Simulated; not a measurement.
Crystal: ZrSnTe.

```
Te Sn Zr
1.0
     4.09708    0.00000    0.00000
     0.00000    4.09708    0.00000
     0.00000    0.00000    8.78584
Te Sn Zr
2 2 2
Direct
  0.00000 0.50000 0.38059
  0.50000 0.00000 0.61941
  0.50000 0.50000 0.00000
  0.00000 0.00000 0.00000
  0.00000 0.50000 0.73643
  0.50000 0.00000 0.26357
```

The cell comes from a database or a generator and needn't be the stable form of this composition.

Base run:

* Program: an electronic-structure code
* Functional: r2SCAN
* Potentials or basis: built-in PAW
* Cutoff: 500 eV (not typed: the program's choice for these potentials)
* k mesh: 5 × 5 × 3
* Occupations: fermi-dirac, width 0.05 eV
* Spin: no spin polarisation

Its results: band gap on the k mesh none (metal or under the smearing width); pressure -0.1 GPa; largest force 0.030 eV/Å.

Q: After a change of settings the same cell gave: band gap on the k mesh none (metal or under the smearing width); pressure -5.2 GPa; largest force 0.078 eV/Å. Which change was it?
A. functional from r2SCAN to LDA; cutoff from 500 eV (not typed: the program's choice for these potentials) to 420 eV (not typed: the program's choice for these potentials)
B. functional from r2SCAN to revPBE; cutoff from 500 eV (not typed: the program's choice for these potentials) to 420 eV (not typed: the program's choice for these potentials)
C. functional from r2SCAN to PBE; cutoff from 500 eV (not typed: the program's choice for these potentials) to 420 eV (not typed: the program's choice for these potentials)
D. functional from r2SCAN to RPBE; cutoff from 500 eV (not typed: the program's choice for these potentials) to 420 eV (not typed: the program's choice for these potentials)

A: A.

Caveats: spin-orbit coupling is left out, which moves the levels of the heavy elements; the PAW data sets come from PBE, with cores solved anew for the run's functional, which leaves a small shift of forces and pressure.

Run times: 7 timed runs behind this (inputs of 6 atoms) took 17 to 31 s of wall time each (median 17 s), on 2 threads of Arm Neoverse V1. Of these: PBE band structure, 17 s; RPBE band structure, 17 s; LDA band structure, 28 s; revPBE band structure, 28 s; r2SCAN band structure, 31 s. Launch command: `dft run input.yaml --threads 2 --pin off --max-ram 5632MiB --backend cpu --events-out ev --progress --plain --runs-dir out`. The times give a sense of scale, and aren't a controlled comparison. The hosts were shared, so the times are rough. The program was a development build.
